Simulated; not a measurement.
**WN2: the band gap up the ladder of functionals**

An exercise on one series of results from a longer session: the logs are not shown, and one member is left open.

Program: an electronic-structure code. PAW datasets, plane waves. Computed at 0 K without zero-point motion; spin polarisation is off.

## The structure to begin with

The cell was relaxed beforehand with r2SCAN+rVV10.

The symmetry is R-3m (No. 166, trigonal); a = 3.004 Å, c = 14.216 Å in the conventional setting, 12.35 Å³ an atom. W has 6 N at 2.02 Å; N has 3 W at 2.02 Å.

The structure in full:

```cif
data_structure
_symmetry_space_group_name_H-M 'R-3m:H'
_symmetry_Int_Tables_number 166
_cell_length_a 3.0043
_cell_length_b 3.0043
_cell_length_c 14.2161
_cell_angle_alpha 90.000
_cell_angle_beta 90.000
_cell_angle_gamma 120.000
_cell_volume 111.12
loop_
_atom_site_label
_atom_site_type_symbol
_atom_site_symmetry_multiplicity
_atom_site_Wyckoff_symbol
_atom_site_fract_x
_atom_site_fract_y
_atom_site_fract_z
_atom_site_occupancy
W1 W 3 a 0.00000 0.00000 0.00000 1
N1 N 6 c 0.33333 0.66667 0.92776 1
```

Set-up of the first run:

Input file input.yaml:

```yaml
crystal:
  lattice:
    - [1.5021475213, 0.8672652758, 4.7386986756]
    - [-1.5021475213, 0.8672652758, 4.7386986756]
    - [0.0, -1.7345305516, 4.7386986756]
  atoms:
    - { symbol: W, position: [0.0, 0.0, 0.0] }
    - { symbol: "N", position: [0.261090081, 0.261090081, 0.261090081] }
    - { symbol: "N", position: [0.738909919, 0.738909919, 0.738909919] }
kpoints:
  mp_grid: { grid: [10, 10, 10] }
  band_path:
    path:
      - [[0.0, 0.0, 0.0], [0.5, 0.5, 0.5], [0.8110030378482, 0.1889969621518, 0.5]]
      - [[0.5, -0.1889969621518, 0.1889969621518], [0.5, 1.043885854761e-17, 1.043885854761e-17], [0.0, 0.0, 0.0], [0.3444984810759, -0.3444984810759, -9.902625919029e-35]]
      - [[0.6555015189241, 4.969090374797e-17, 0.3444984810759], [0.5, 9.155671001662e-17, 0.5], [0.0, 0.0, 0.0]]
    npoints: 10
hamiltonian:
  xc: pbe
scf:
  occupations: { method: fermi_dirac, width: 0.02 }
  n_extra_bands: 4
output:
  forces: true
  stress: true
  eigenvalues: true
```

Launch:

```sh
$ dft run input.yaml --threads 2 --pin off --max-ram 2211MiB --backend cpu --events-out ev --progress --plain --runs-dir out
```

Steps of the session up to this table: PBE band path; Single point with r2SCAN; HSE06; Single point with PBE+SOC; PBE0 at the same geometry; Single point with LDA; Single point with HSE06+SOC.

One table of the session follows, with a row left open; its other results are not shown here.

```
    level  gap (eV)
      PBE      0.09
   r2SCAN      0.19
    HSE06      0.66
  PBE+SOC      0.04
     PBE0      1.31
      LDA      0.01
HSE06+SOC         ?
```

Q: Estimate the row for HSE06+SOC from the others.

The run gave: gap (eV): 0.62. In the column «gap (eV)» it lies between r2SCAN (0.19) and HSE06 (0.66).

Meshes: PBE 10×10×10, r2SCAN 10×10×10, HSE06 6×6×6, PBE+SOC 10×10×10, PBE0 6×6×6, LDA 10×10×10, HSE06+SOC 6×6×6

Against HSE06, PBE is short by 0.57 eV, at 13 % of it, and r2SCAN 29 %. PBE0 lies 0.65 eV above HSE06, which differs from it by screening the long-range exchange.

To keep in mind: Warnings in the runs' records: stress scf threshold loose, stress exchange threshold loose.

Time and hardware: 7 timed runs behind this (inputs of 3 atoms) took 2.5 s to 4.9 min of wall time each (median 13 s), on 2 threads of Intel Xeon Platinum 8488C (Sapphire Rapids). Among them: PBE band structure, 2.5 s; LDA single point, 3 s; r2SCAN single point, 6.3 s; HSE06 single point, 83 s; PBE0 single point, 85 s. Each time covers all that its run computed. The hosts were shared, and the program was a development build.
